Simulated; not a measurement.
**GeRh: further runs on the relaxed cell**

The task here is to estimate one member of a computed series from the others.

Computed with an electronic-structure code (DFT PBE, scalar-relativistic, plane waves, PAW, unless a step's input says otherwise).

### The structure to begin with

Symmetry: Pnma, No. 62, orthorhombic system. The conventional cell has a = 5.711 Å, b = 3.337 Å, c = 6.492 Å, α = 90.00°, β = 90.00°, γ = 90.00°. Ge (site symmetry m) has 6 Rh at 2.49 to 2.58 Å as nearest neighbours. Around Rh (site symmetry m) lie 6 Ge at 2.49 to 2.58 Å.

As a file:

```cif
data_structure
_symmetry_space_group_name_H-M 'Pnma'
_symmetry_Int_Tables_number 62
_cell_length_a 5.7110
_cell_length_b 3.3373
_cell_length_c 6.4923
_cell_angle_alpha 90.000
_cell_angle_beta 90.000
_cell_angle_gamma 90.000
_cell_volume 123.74
loop_
_atom_site_label
_atom_site_type_symbol
_atom_site_symmetry_multiplicity
_atom_site_Wyckoff_symbol
_atom_site_fract_x
_atom_site_fract_y
_atom_site_fract_z
_atom_site_occupancy
Ge1 Ge 4 c 0.80705 0.75000 0.56522 1
Rh1 Rh 4 c 0.99535 0.75000 0.20325 1
```

This cell was relaxed beforehand with the same method: volume 15.47 Å³/atom, gap on the mesh none (metal).

The first run:

input.yaml

```yaml
crystal:
  lattice:
    - [5.7110133034, 0.0, 0.0]
    - [0.0, 3.3373311364, 0.0]
    - [0.0, 0.0, 6.4922963341]
  atoms:
    - { symbol: Ge, position: [0.8070521857, 0.75, 0.56521616] }
    - { symbol: Ge, position: [0.1929478143, 0.25, 0.43478384] }
    - { symbol: Ge, position: [0.6929478143, 0.25, 0.06521616] }
    - { symbol: Ge, position: [0.3070521857, 0.75, 0.93478384] }
    - { symbol: Rh, position: [0.995353173, 0.75, 0.2032525462] }
    - { symbol: Rh, position: [0.004646827, 0.25, 0.7967474538] }
    - { symbol: Rh, position: [0.504646827, 0.25, 0.7032525462] }
    - { symbol: Rh, position: [0.495353173, 0.75, 0.2967474538] }
basis:
  ecutwfc: 420
kpoints:
  mp_grid: { grid: [6, 12, 6] }
hamiltonian:
  xc: pbesol
scf:
  occupations: { method: gaussian, width: 0.1 }
output:
  forces: true
  stress: true
  eigenvalues: true
relax:
  adjacent_minimum: "off"
  f_tol: 0.005
  max_steps: 50
  cell: { stress_tol: 0.05 }
```

On the command line:

```console
$ dft run input.yaml --threads 4 --pin off --max-ram 10240MiB --backend cpu --events-out ev --progress --plain --runs-dir out
```

Among the steps run: The cell under PBEsol; The cell under PBE+D3(BJ); The cell under LDA; Relaxing with r2SCAN.

One of the session's tables, all rows but one given; the rest of the session is left out.

It belongs to the step «One structure, several functionals». 

```
functional  a (Å)  b (Å)  c (Å)  volume (Å³/atom)
       PBE  5.711  3.337  6.492             15.47
    PBEsol  5.654  3.269  6.424             14.84
PBE+D3(BJ)      ?      ?      ?                 ?
       LDA  5.604  3.265  6.358             14.54
    r2SCAN  5.657  3.318  6.431             15.09
```

Q: Estimate the row for PBE+D3(BJ) from the others.

As computed: a (Å): 5.685; b (Å): 3.246; c (Å): 6.472; volume (Å³/atom): 14.93. In the column «a (Å)» it lies between r2SCAN (5.657) and PBE (5.711).

Wall time of the runs with 8 atoms in the input, where recorded: PBE cell relaxation, 79 s; PBEsol cell relaxation, 81 s; LDA cell relaxation, 81 s; PBE+D3(BJ) cell relaxation, 94 s; r2SCAN cell relaxation, 2.8 min. They ran on 4 threads of Arm Neoverse V2. This isn't a like-for-like benchmark. The hosts were shared, and the program was a development build.
